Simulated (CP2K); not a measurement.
Set up this calculation in CP2K 2026.2, as the native input.

- Task: single point
- Functional: PBEsol
- Potentials or basis: GTH_POTENTIALS Mn GTH-PBE-q15; POTENTIAL_UZH O GTH-PBE-q6; TZVP-MOLOPT-SR-GTH, TZVP-MOLOPT-PBE-GTH basis
- Density cutoff: 8163 eV
- k mesh: 11 × 11 × 11
- Occupations: fermi-dirac, width 0.05 eV
- Spin: collinear spin, ferromagnetic start
- Starting moments: [4.0, 0.0, 0.0] μB
- SCF solver: diagonalisation with k points
- Quickstep method: GPW
- EPS_DEFAULT: 1.0E-10
- EPS_SCF: 1.0E-6
- MAX_SCF: 150
- SCF_GUESS: ATOMIC
- k points reduced by the point group: yes
- Mesh centred on Gamma: yes
- CHOLESKY: OFF
- EPS_EIGVAL: 1.0E-7
- MIXING METHOD: PULAY_MIXING
- MIXING ALPHA: 0.4
- NBUFFER: 6
- NGRIDS: 4
- Basis sets: Mn TZVP-MOLOPT-SR-GTH-q15, O TZVP-MOLOPT-PBE-GTH-q6
- Potentials: Mn GTH-PBE-q15 of GTH_POTENTIALS, O GTH-PBE-q6 of POTENTIAL_UZH
- MULTIPLICITY of the start: 6
- ADDED_MOS: [15, 20]
- REL_CUTOFF (Ry): 60 Ry
- MIXING BETA (1/bohr): 1.5 1/bohr
- CUTOFF of the grids: 600 Ry

MnO2:

```xyz
3
Lattice="4.8717 0.0000 0.0000 4.0340 2.7313 0.0000 4.0340 1.2372 2.4350" Properties=species:S:1:pos:R:3 pbc="T T T"
Mn    0.0000    0.0000    0.0000
O     9.5188    2.9194    1.7913
O     3.4208    1.0491    0.6437
```

Measurements of this composition are mostly on another form, of space group No. 136.

These files were run (other wordings do the same):

mno2_scf.inp

```
&GLOBAL
  PROJECT mno2_scf
  RUN_TYPE ENERGY_FORCE
  PRINT_LEVEL LOW
&END GLOBAL
&FORCE_EVAL
  METHOD QS
  STRESS_TENSOR ANALYTICAL
  &DFT
    BASIS_SET_FILE_NAME BASIS_MOLOPT_UCL
    BASIS_SET_FILE_NAME BASIS_MOLOPT_UZH
    POTENTIAL_FILE_NAME GTH_POTENTIALS
    UKS T
    MULTIPLICITY 6
    &MGRID
      CUTOFF 600
      REL_CUTOFF 60
      NGRIDS 4
    &END MGRID
    &QS
      METHOD GPW
      EPS_DEFAULT 1.0E-10
    &END QS
    &KPOINTS
      SCHEME MONKHORST-PACK 11 11 11
      GAMMA_CENTERED T
      SYMMETRY T
      SYMMETRY_BACKEND SPGLIB
    &END KPOINTS
    &SCF
      SCF_GUESS ATOMIC
      EPS_SCF 1.0E-6
      MAX_SCF 150
      ADDED_MOS 15 20
      CHOLESKY OFF
      EPS_EIGVAL 1.0E-7
      &DIAGONALIZATION ON
        ALGORITHM STANDARD
      &END DIAGONALIZATION
      &MIXING ON
        METHOD PULAY_MIXING
        ALPHA 0.4
        BETA 1.5
        NBUFFER 6
      &END MIXING
      &SMEAR ON
        METHOD FERMI_DIRAC
        ELECTRONIC_TEMPERATURE 580.23
      &END SMEAR
    &END SCF
    &XC
      &XC_FUNCTIONAL
        &PBE
          PARAMETRIZATION PBESOL
        &END PBE
      &END XC_FUNCTIONAL
    &END XC
    &PRINT
      &KPOINTS ON
      &END KPOINTS
      &MULLIKEN ON
      &END MULLIKEN
      &MO ON
        ENERGIES T
        OCCUPATION_NUMBERS T
        &EACH
          QS_SCF 0
        &END EACH
        ADD_LAST NUMERIC
      &END MO
      &LOWDIN ON
      &END LOWDIN
      &HIRSHFELD ON
        SHAPE_FUNCTION DENSITY
      &END HIRSHFELD
    &END PRINT
  &END DFT
  &SUBSYS
    &CELL
      A 4.8716523237 0.0000000000 0.0000000000
      B 4.0339792079 2.7313015419 0.0000000000
      C 4.0339792080 1.2371962159 2.4350264138
      PERIODIC XYZ
    &END CELL
    &COORD
      SCALED
      Mn  0.0000000000 0.0000000000 0.0000000000
      O   0.7356355100 0.7356355100 0.7356355100
      O   0.2643644900 0.2643644900 0.2643644900
    &END COORD
    &KIND Mn
      BASIS_SET TZVP-MOLOPT-SR-GTH-q15
      POTENTIAL GTH-PBE-q15
      MAGNETIZATION 4.0
    &END KIND
    &KIND O
      BASIS_SET TZVP-MOLOPT-PBE-GTH-q6
      POTENTIAL GTH-PBE-q6
      POTENTIAL_FILE_NAME POTENTIAL_UZH
    &END KIND
    &PRINT
      &ATOMIC_COORDINATES ON
      &END ATOMIC_COORDINATES
      &CELL ON
      &END CELL
      &SYMMETRY ON
      &END SYMMETRY
    &END PRINT
  &END SUBSYS
  &PRINT
    &FORCES ON
    &END FORCES
    &STRESS_TENSOR ON
    &END STRESS_TENSOR
  &END PRINT
&END FORCE_EVAL
```

Potentials or basis: GTH_POTENTIALS Mn GTH-PBE-q15; POTENTIAL_UZH O GTH-PBE-q6; TZVP-MOLOPT-SR-GTH, TZVP-MOLOPT-PBE-GTH basis.

Command:

```console
$ OMP_NUM_THREADS=1 cp2k.psmp -i mno2_scf.inp -o mno2_scf.out
```

It gave:

* Pressure: -0.6 GPa
* Largest force: 0.046 eV/Å
* Net moment: 3.00 μB per cell
* Absolute moment: 3.07 μB per cell
* Site moments: Mn +3.01; O -0.00 μB
* Mulliken charges: Mn +0.83; O -0.42 e
* Hirshfeld charges: Mn +0.37; O -0.18 e

Caveat: Mulliken charges move with the basis; the potentials were made for another functional, which shifts forces and pressure; the basis of atomic orbitals isn't converged, which shifts pressures, moduli and gaps; a cell with one magnetic atom can't hold antiferromagnetic order, which such compounds often take.

Run time: 16 min on 1 thread of Arm Neoverse V1, on a shared host, peak memory 0.64 GiB.
